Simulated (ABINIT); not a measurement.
# MnIr (P1) in ABINIT: Hund's J by linear response with PBEsol+U

Aim: the Hund's J by linear response of MnIr with PBEsol+U.

Program: ABINIT 10.8.3 (patched build). These are calculated values, not measurements. Logs are shortened: lines on timing, memory, paths and dates and some standing lists are left out, and cuts for length are marked. The log counts tension as positive stress, the text compression.

## 1. The crystal as given

The typed cell holds 4 atoms: a = 2.678 Å, b = 4.685 Å, c = 4.418 Å, α = 100.52°, β = 84.52°, γ = 109.51°.

The cell comes from a database or a generator and needn't be the stable form of this composition.

## 2. Hund's J by linear response, PBEsol+U, collinear spin, antiferromagnetic start

The input, run.abi:

```
# Datasets
ndtset 3

# Pseudopotentials
pp_dirpath "./"
pseudos "Mn.GGA_PBE-dft.xml, Ir.GGA_PBE-dft.xml"

# Structure
acell 2.6782112594 4.6853135285 4.4182253027 Angstrom
rprim
     0.9987494641    -0.0466333377    -0.0180233131
    -0.3096352381     0.1690240611     0.9357119675
     0.0489614303    -0.9987995875     0.0014704705
ntypat 2
znucl 25 77
natom 4
typat 1 1 2 2
chkprim 0
chksymtnons 0
tolsym 1.0e-6
xred
   0.2536903700   0.4979871400   0.7514459800
   0.7455173100   0.5027486000   0.2483429000
   0.5021049200   0.0023484500   0.4988869400
   0.9986874000   0.9969158100   0.0013241800

# Plane-wave basis
ecut 14.0
pawecutdg 28.0
pawxcdev 0
pawovlp 30

# k points
kptopt 2
ngkpt 5 3 3
nshiftk 1
shiftk 0.0 0.0 0.0

# Exchange and correlation
ixc -116133

# Bands and occupations
nband 41
occopt 6
tsmear 0.00367493

# Spin
nsppol 2
spinat
     0.0000000000     0.0000000000     4.0000000000
     0.0000000000     0.0000000000    -4.0000000000
     0.0000000000     0.0000000000     0.6000000000
     0.0000000000     0.0000000000    -0.6000000000
nsym 1

# DFT+U
usepawu 1
lpawu 2 -1
upawu 2.0 0.0 eV
jpawu 0.0 0.0 eV
dmatpuopt 3

# SCF cycle
nstep 120
nnsclo 3
tolvrs 1.0e-9

# Output
prteig 0
prtebands 0
prtden 0
prtwf 0

# Linear response
irdwfk 1
macro_uj 4
pawujat 1
pawujv1 -0.1 eV
pawujv2 0.05 eV
pawujv3 0.1 eV
```

The input, gs.abi:

```
# Pseudopotentials
pp_dirpath "./"
pseudos "Mn.GGA_PBE-dft.xml, Ir.GGA_PBE-dft.xml"

# Structure
acell 2.6782112594 4.6853135285 4.4182253027 Angstrom
rprim
     0.9987494641    -0.0466333377    -0.0180233131
    -0.3096352381     0.1690240611     0.9357119675
     0.0489614303    -0.9987995875     0.0014704705
ntypat 2
znucl 25 77
natom 4
typat 1 1 2 2
chkprim 0
chksymtnons 0
tolsym 1.0e-6
xred
   0.2536903700   0.4979871400   0.7514459800
   0.7455173100   0.5027486000   0.2483429000
   0.5021049200   0.0023484500   0.4988869400
   0.9986874000   0.9969158100   0.0013241800

# Plane-wave basis
ecut 14.0
pawecutdg 28.0
pawxcdev 0
pawovlp 30

# k points
kptopt 2
ngkpt 5 3 3
nshiftk 1
shiftk 0.0 0.0 0.0

# Exchange and correlation
ixc -116133

# Bands and occupations
nband 41
occopt 6
tsmear 0.00367493

# Spin
nsppol 2
spinat
     0.0000000000     0.0000000000     4.0000000000
     0.0000000000     0.0000000000    -4.0000000000
     0.0000000000     0.0000000000     0.6000000000
     0.0000000000     0.0000000000    -0.6000000000
nsym 1

# DFT+U
usepawu 1
lpawu 2 -1
upawu 2.0 0.0 eV
jpawu 0.0 0.0 eV
dmatpuopt 3

# SCF cycle
nstep 120
nnsclo 3
tolvrs 1.0e-9

# Output
prteig 0
prtebands 0
prtden 0
```

Potentials or basis: unnamed-code PAW PBE default generated set, frozen core.

On the command line:

```
> abinit gs.abi > log 2>&1
> ln -s gso_WFK runi_DS1_WFK
> ln -s gso_WFK runi_DS2_WFK
> ln -s gso_WFK runi_DS3_WFK
> abinit run.abi > log 2>&1
> lruj runo_DS1_LRUJ.nc runo_DS2_LRUJ.nc runo_DS3_LRUJ.nc > lruj.log 2>&1
```

run.abo:

```text
[... set-up lines left out ...]
 ETOT  1  -422.07738451140    -4.221E+02 9.205E-06 1.332E-02 3.645E+00 3.645E+00
 ETOT  2  -422.07743818383    -5.367E-05 1.065E-05 3.254E-02 8.808E-03 3.645E+00
 ETOT  3  -422.07748612728    -4.794E-05 3.026E-06 2.600E-02 3.013E-02 3.675E+00
 ETOT  4  -422.07747573643     1.039E-05 7.480E-06 3.553E-03 9.438E-03 3.683E+00
 ETOT  5  -422.07751815110    -4.241E-05 3.163E-06 7.836E-03 2.279E-02 3.706E+00
 ETOT  6  -422.07751076525     7.386E-06 4.309E-06 5.821E-04 6.184E-03 3.711E+00
 ETOT  7  -422.07751780636    -7.041E-06 7.407E-06 1.574E-04 3.198E-03 3.708E+00
 ETOT  8  -422.07751996739    -2.161E-06 2.972E-06 3.259E-05 4.932E-03 3.713E+00
 ETOT  9  -422.07752058346    -6.161E-07 6.081E-06 2.278E-05 1.025E-03 3.714E+00
 ETOT 10  -422.07752098461    -4.011E-07 2.098E-06 7.777E-06 2.081E-03 3.716E+00
 ETOT 11  -422.07752105463    -7.002E-08 3.937E-06 4.583E-06 3.391E-04 3.716E+00
 ETOT 12  -422.07752106798    -1.335E-08 1.253E-06 2.347E-06 9.398E-05 3.716E+00
 ETOT 13  -422.07752110169    -3.371E-08 2.603E-06 4.333E-07 3.428E-04 3.716E+00
 ETOT 14  -422.07752110774    -6.045E-09 7.041E-07 2.716E-07 1.669E-04 3.716E+00
 ETOT 15  -422.07752110927    -1.529E-09 1.781E-06 4.172E-07 9.204E-05 3.716E+00
 ETOT 16  -422.07752110989    -6.181E-10 4.763E-07 3.454E-08 5.425E-05 3.716E+00
 ETOT 17  -422.07752111053    -6.427E-10 1.208E-06 5.313E-09 6.231E-05 3.716E+00
[... 256 lines left out ...]
-Cartesian components of stress tensor (GPa)         [Pressure=  2.5237E+01 GPa]
- sigma(1 1)= -2.71701038E+01  sigma(3 2)= -1.70136047E+00
- sigma(2 2)= -4.58881416E+01  sigma(3 1)=  8.81639891E-01
- sigma(3 3)= -2.65320687E+00  sigma(2 1)= -2.21928938E+01

================================================================================
== DATASET  2 ==================================================================

--- !DatasetInfo
iteration_state: {dtset: 2, }
dimensions: {natom: 4, nkpt: 23, mband: 41, nsppol: 2, nspinor: 1, nspden: 2, mpw: 877, }
cutoff_energies: {ecut:  14.0, pawecutdg:  28.0, }
electrons: {nelect:   6.40000000E+01, charge:   0.00000000E+00, occopt:   6.00000000E+00, tsmear:   3.67493000E-03, }
meta: {optdriver: 0, ionmov: 0, optcell: 0, iscf: 17, paral_kgb: 0, }
...

 Real(R)+Recip(G) space primitive vectors, cartesian coordinates (Bohr,Bohr^-1):
 R(1)=  5.0547567 -0.2360153 -0.0912175  G(1)=  0.1994533  0.0098718  0.0642176
 R(2)= -2.7414978  1.4965322  8.2847558  G(2)=  0.0022038  0.0002867  0.1213811
 R(3)=  0.4087905 -8.3392133  0.0122773  G(3)= -0.0052494 -0.1201433  0.0199652
 Unit cell volume ucvol=  3.4648078E+02 bohr^3
 Angles (23,13,12)=  1.00521554E+02  8.45227185E+01  1.09511425E+02 degrees

[... 331 lines left out ...]

-inwffil : will read wavefunctions from disk file runi_DS3_WFK

 ******************************************
 DFT+U Method used: FLL
 ******************************************

================================================================================

--- !BeginCycle
iteration_state: {dtset: 3, }
solver: {iscf: 17, nstep: 120, nline: 4, wfoptalg: 10, }
tolerances: {tolvrs: 1.00E-09, }
...

     iter   Etot(hartree)      deltaE(h)  residm     nres2   difmagsph maxmagsph
 ETOT  1  -422.05109202239    -4.221E+02 4.164E-05 1.282E-02 3.545E+00 3.545E+00
 ETOT  2  -422.05114330572    -5.128E-05 1.216E-05 3.336E-02 9.838E-03 3.553E+00
 ETOT  3  -422.05118135044    -3.804E-05 1.750E-05 2.061E-02 2.257E-02 3.556E+00
 ETOT  4  -422.05117403873     7.312E-06 8.608E-06 4.612E-03 9.157E-03 3.562E+00
 ETOT  5  -422.05120388758    -2.985E-05 2.718E-05 3.661E-03 2.546E-02 3.575E+00
 ETOT  6  -422.05120185765     2.030E-06 1.309E-05 4.381E-04 2.971E-03 3.572E+00
 ETOT  7  -422.05120850578    -6.648E-06 7.079E-06 2.119E-04 1.079E-03 3.573E+00
 ETOT  8  -422.05121149671    -2.991E-06 9.445E-06 5.606E-05 2.880E-03 3.575E+00
 ETOT  9  -422.05121241910    -9.224E-07 5.023E-06 1.830E-05 2.763E-03 3.577E+00
 ETOT 10  -422.05121273246    -3.134E-07 7.191E-06 6.146E-06 2.075E-03 3.578E+00
 ETOT 11  -422.05121282117    -8.871E-08 3.490E-06 3.243E-06 4.452E-04 3.579E+00
 ETOT 12  -422.05121284027    -1.910E-08 5.076E-06 1.113E-06 2.380E-04 3.579E+00
 ETOT 13  -422.05121284587    -5.596E-09 2.515E-06 5.843E-07 1.549E-04 3.579E+00
 ETOT 14  -422.05121285397    -8.106E-09 3.578E-06 2.259E-07 1.592E-04 3.579E+00
 ETOT 15  -422.05121285559    -1.619E-09 1.783E-06 2.262E-07 7.126E-05 3.579E+00
 ETOT 16  -422.05121285632    -7.306E-10 2.523E-06 3.727E-08 8.222E-05 3.579E+00
 ETOT 17  -422.05121285720    -8.815E-10 1.247E-06 5.463E-09 7.791E-05 3.579E+00
[... 257 lines left out ...]
-Cartesian components of stress tensor (GPa)         [Pressure=  2.3064E+01 GPa]
- sigma(1 1)= -2.47743682E+01  sigma(3 2)= -1.36084293E+00
- sigma(2 2)= -4.33633364E+01  sigma(3 1)=  8.95837310E-01
- sigma(3 3)= -1.05555151E+00  sigma(2 1)= -2.23505554E+01

== END DATASET(S) ==============================================================
================================================================================

 -outvars: echo values of variables after computation  --------
            acell      5.0610857876E+00  8.8539593829E+00  8.3492357847E+00 Bohr
           etotal1    -4.2207752111E+02
           etotal2    -4.2205760083E+02
           etotal3    -4.2205121286E+02
            fcart1    -1.6900806883E-03  2.3116087083E-03  1.9451331623E-03
                       1.9587078459E-03 -2.7578843904E-03 -3.1366050002E-03
                      -3.6120138761E-03 -4.4545685087E-03  1.7059634328E-03
                       3.3433867184E-03  4.9008441907E-03 -5.1449159484E-04
            fcart2    -1.6770943132E-03  2.1952893810E-03  1.8879039757E-03
                       1.9887781714E-03 -2.6805861257E-03 -3.3343462634E-03
                      -2.7567164563E-03 -6.3519023701E-03  9.7480282043E-04
                       2.4450325981E-03  6.8371991148E-03  4.7163946732E-04
            fcart3    -1.6666319177E-03  2.1630975099E-03  1.8606166705E-03
                       1.9856149109E-03 -2.6663982104E-03 -3.3711612388E-03
                      -2.5742135862E-03 -6.9757207417E-03  1.1347845037E-03
                       2.2552305931E-03  7.4790214423E-03  3.7576006463E-04
            rprim      9.9874946410E-01 -4.6633337700E-02 -1.8023313100E-02
                      -3.0963523810E-01  1.6902406110E-01  9.3571196750E-01
                       4.8961430300E-02 -9.9879958750E-01  1.4704705000E-03
           strten1    -9.2349305868E-04 -1.5597062298E-03 -9.0180668645E-05
                      -5.7828066951E-05  2.9966330824E-05 -7.5432112703E-04
           strten2    -8.5790758978E-04 -1.4897525201E-03 -5.2499395814E-05
                      -4.3158093092E-05  2.9840637654E-05 -7.6335008333E-04
           strten3    -8.4206366035E-04 -1.4738898453E-03 -3.5877466535E-05
                      -4.6254110936E-05  3.0448891271E-05 -7.5967993794E-04
           xangst      1.1869256442E-01 -2.9533852767E+00  2.1758637344E+00
                       1.3185215730E+00 -7.9088627602E-01  2.1697292701E+00
                       1.4475749497E+00 -2.2623990055E+00 -1.0699672555E-02
                       1.2253736684E+00  6.5891475845E-01  4.3223842530E+00
             xred      2.5369037000E-01  4.9798714000E-01  7.5144598000E-01
                       7.4551731000E-01  5.0274860000E-01  2.4834290000E-01
                       5.0210492000E-01  2.3484500000E-03  4.9888694000E-01
                       9.9868740000E-01  9.9691581000E-01  1.3241800000E-03
 Calculation completed.
```

lruj.log:

```text
.Version 10.8.3 of LRUJ
--------------------------------------------------------|---------------------------------------
 Linear:        -0.7017592    -1.3375507     0.6773550  |    0.0000383    0.0010480    0.0005909
 Quadratic:     -0.7017301    -1.3368225     0.6770067  |    0.0000321    0.0009088    0.0005127
*************************************************************************************************
*************************************************************************************************
```

Wall time 33 min (1 thread of Intel Xeon Platinum 8488C (Sapphire Rapids), shared host); peak memory 0.41 GiB.

What came out:

| Quantity | Value |
| --- | --- |
| Free energy | -11484.9495 eV |
| Pressure | 24.1 GPa |
| Largest force | 0.349 eV/Å |
| Band gap on the k mesh | none (metal or under the smearing width) |
| Net moment | 0.02 μB per cell |
| Site moments | Mn +3.57, -3.54; Ir -0.01 μB |
| Hund's J from linear response | 0.68 eV |

Forces in eV/Å, atoms in the order of the input:
```
Mn  -0.087  0.115  0.098
Mn   0.101 -0.139 -0.168
Ir  -0.160 -0.293  0.055
Ir   0.145  0.317  0.015
```

Eigenvalues of the final occupation matrices:
| site | spin | trace | eigenvalues |
| --- | --- | --- | --- |
| atom 1 | 1 | 4.41 | 0.84 0.87 0.87 0.91 0.92 |
| atom 1 | 2 | 0.84 | 0.08 0.10 0.16 0.22 0.28 |
| atom 2 | 1 | 0.85 | 0.08 0.10 0.16 0.22 0.29 |
| atom 2 | 2 | 4.40 | 0.84 0.87 0.87 0.91 0.92 |

Caveat: the k mesh is coarse (spacing up to 0.50 Å⁻¹), so the values aren't converged; the shifted atom has its images in every cell, so this scalar value isn't converged in cell size and belongs to these projectors alone; Libxc's GGAs can fail where the two spin gradients oppose each other; the PAW data sets were made with another functional, which shifts forces and pressure a little; the U is typed as a test and isn't derived for this compound; the atomic spheres overlap. Spin-orbit coupling is left out, which matters for the levels of Ir.
